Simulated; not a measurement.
The system is CuO.

```xyz
4
Lattice="2.3446 -1.7134 0.0000 2.3446 1.7134 0.0000 -0.8605 0.0000 5.0594" Properties=species:S:1:pos:R:3 pbc="T T T"
Cu    1.1723    0.8457    0.0000
Cu    0.7420   -0.8457    2.5297
O     2.0724   -0.2841    1.2836
O     1.6421    0.2841    3.8133
```

Base run:

```yaml
Program: an electronic-structure code
Functional: PBE
Potentials_or_basis: built-in PAW
Cutoff: "420 eV (not typed: the program's choice for these potentials)"
k_mesh: 10 × 10 × 5
Occupations: fermi-dirac, width 0.05 eV
Spin: no spin polarisation
Hubbard_terms: Cu d U = 6 eV
```

Its results: band gap on the k mesh none (metal or under the smearing width); pressure 8.8 GPa; largest force 0.847 eV/Å.

Problem. After a change of settings the same cell gave: band gap on the k mesh none (metal or under the smearing width); pressure 6.5 GPa; largest force 0.791 eV/Å. Which change was it?
A. hubbard terms from Cu d U = 6 eV to Cu d U = 2 eV
B. hubbard terms from Cu d U = 6 eV to Cu d U = 5 eV
C. hubbard terms from Cu d U = 6 eV to none; hubbard projectors from ortho-atomic (the default) to none

Solution. A.

Caveats: the run has no spin polarisation; U without spin polarisation on a metal has little footing.

Wall-clock times with 4 atoms in the input: PBE+U band structure (7 runs), 19 to 24 s each; PBE band structure, 21 s. They ran on 2 threads of Arm Neoverse V1. The times give a sense of scale, and aren't a controlled comparison. The hosts were shared, and the program was a development build.
